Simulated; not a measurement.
Input and command of a calculation (plane waves; scalar-relativistic PAW potentials unless the input names others):

```yaml
crystal:
  lattice:
    - [-0.9265311848, 2.5479607582, 2.5479607582]
    - [2.5479607582, -0.9265311848, 2.5479607582]
    - [2.5479607582, 2.5479607582, -0.9265311848]
  atoms:
    - { symbol: In, position: [0.0, 0.0, 0.0] }
    - { symbol: P, position: [0.75, 0.75, 0.75] }
basis:
  ecutwfc: 500
kpoints:
  mp_grid: { grid: [10, 10, 10] }
hamiltonian:
  xc: r2scan
scf:
  occupations: { method: tetrahedron_uncorrected }
output:
  forces: true
  eigenvalues: true
  stress: true
accuracy: high
```

```bash
dft run input.yaml --threads 1 --pin off --max-ram 2560MiB --backend cpu --events-out ev --progress --plain --runs-dir out
```

Abridged log:
```
Basis set: ecut = 500 eV, 1281 PW (Γ), exchange–correlation on 160×160×160 points (125 copies of the dense FFT grid, shifted against one another)
Bands: 13, of which v1, the nominal top of the filled ones, is band 9 counted from 1 (8 counted from 0)
Symmetry: 6 space group operations
k-points: 116 of 1000 (time reversal used)
SCF iter   1: F=—  HF=-6365.241153 eV  |F-HF|=—  |Δ(HF+E_count)|=         —  Δρ=7.66e-3  dr2=3.06e-2  dr2_τ=5.26e-2  ethr=1.77e-3  ⟨swp⟩=7.3  Hψ=12216  notcnv=0
SCF iter   2: F=—  HF=-6365.255983 eV  |F-HF|=—  |Δ(HF+E_count)|=   1.48e-2  Δρ=3.77e-3  dr2=8.20e-3  dr2_τ=2.41e-4  ethr=1.70e-4  ⟨swp⟩=4.0  Hψ=4539  notcnv=0
SCF iter   3: F=—  HF=-6365.255479 eV  |F-HF|=—  |Δ(HF+E_count)|=   5.05e-4  Δρ=1.15e-3  dr2=1.36e-3  dr2_τ=2.64e-5  ethr=4.55e-5  ⟨swp⟩=4.0  Hψ=3257  notcnv=0
SCF iter   4: F=—  HF=-6365.255525 eV  |F-HF|=—  |Δ(HF+E_count)|=   4.64e-5  Δρ=3.90e-4  dr2=1.20e-4  dr2_τ=1.07e-5  ethr=7.58e-6  ⟨swp⟩=3.9  Hψ=3355  notcnv=0
SCF iter   5: F=—  HF=-6365.255548 eV  |F-HF|=—  |Δ(HF+E_count)|=   2.35e-5  Δρ=1.77e-4  dr2=2.60e-5  dr2_τ=5.32e-7  ethr=6.64e-7  ⟨swp⟩=3.9  Hψ=3321  notcnv=0
SCF iter   6: F=—  HF=-6365.255559 eV  |F-HF|=—  |Δ(HF+E_count)|=   1.03e-5  Δρ=4.68e-5  dr2=1.69e-6  dr2_τ=5.99e-8  ethr=1.44e-7  ⟨swp⟩=3.3  Hψ=2935  notcnv=0
SCF iter   7: F=-6365.255560 eV  HF=-6365.255560 eV  |F-HF|=6.95e-8  |Δ(HF+E_count)|=   8.80e-7  Δρ=1.22e-5  dr2=9.32e-8  dr2_τ=2.07e-9  ethr=5.56e-10  ⟨swp⟩=4.1  Hψ=8074  notcnv=0
SCF iter   8: F=—  HF=-6365.255560 eV  |F-HF|=—  |Δ(HF+E_count)|=   8.74e-8  Δρ=3.70e-6  dr2=7.95e-9  dr2_τ=6.04e-10  ethr=5.18e-10  ⟨swp⟩=3.1  Hψ=2825  notcnv=0  defer=1
SCF iter   9: F=—  HF=-6365.255560 eV  |F-HF|=—  |Δ(HF+E_count)|=   7.01e-9  Δρ=1.16e-6  dr2=9.47e-10  dr2_τ=4.85e-11  ethr=4.42e-11  ⟨swp⟩=3.0  Hψ=3462  notcnv=0
SCF iter  10: F=—  HF=-6365.255560 eV  |F-HF|=—  |Δ(HF+E_count)|=  6.16e-10  Δρ=3.05e-7  dr2=7.25e-11  dr2_τ=1.75e-12  ethr=5.26e-12  ⟨swp⟩=4.0  Hψ=3839  notcnv=0
SCF iter  11: F=-6365.255560 eV  HF=-6365.255560 eV  |F-HF|=2.73e-12  |Δ(HF+E_count)|=  5.28e-11  Δρ=7.89e-8  dr2=4.06e-12  dr2_τ=5.41e-14  ethr=1.00e-12  ⟨swp⟩=7.0  Hψ=6916  notcnv=0
SCF 1 converged in 11 iterations: F = -6365.255560 eV  dr2 = 4.06e-12
SCF converged after 11 iterations
Free energy (F): -6365.255560 eV
Harris-Foulkes:  -6365.255560 eV  (|F-HF|=2.73e-12)
Internal energy: -6365.255560 eV  (E = F + TS)
E sigma→0 (E₀):  -6365.255560 eV
Fermi energy:    7.070478 eV
--- Forces (eV/Å), atoms counted from 1 ---
  atom   1  In    12.97040877    12.97040877    12.97040877
  atom   2  P    -12.97040836   -12.97040836   -12.97040836
--- Stress (GPa, compression-positive) ---
       42.689593      48.555345      48.555345
       48.555345      42.689593      48.555345
       48.555345      48.555345      42.689593
  P = ⅓ Tr σ = 42.6896 GPa (426.896 kbar)
```

Apart from outputs and empty bands, the input differs from a reference run on usual settings in accuracy: not typed → "high"; scf.occupations.width: 0.05 → not typed; scf.occupations.method: "gaussian" → "tetrahedron_uncorrected". The reference, at the same geometry (not necessarily relaxed), gave pressure 42.69 GPa, largest force 22.479 eV/Å, no gap on the mesh. This run converged in 11 SCF iterations (reference: 7) with an energy at zero smearing 0.94 meV/atom above the reference's, pressure 42.69 GPa, largest force 22.465 eV/Å, no gap on the mesh.

The run took 27 s on 1 thread of Intel(R) Xeon(R) Processor @ 2.70GHz, on a shared host, peak memory 0.7 GiB.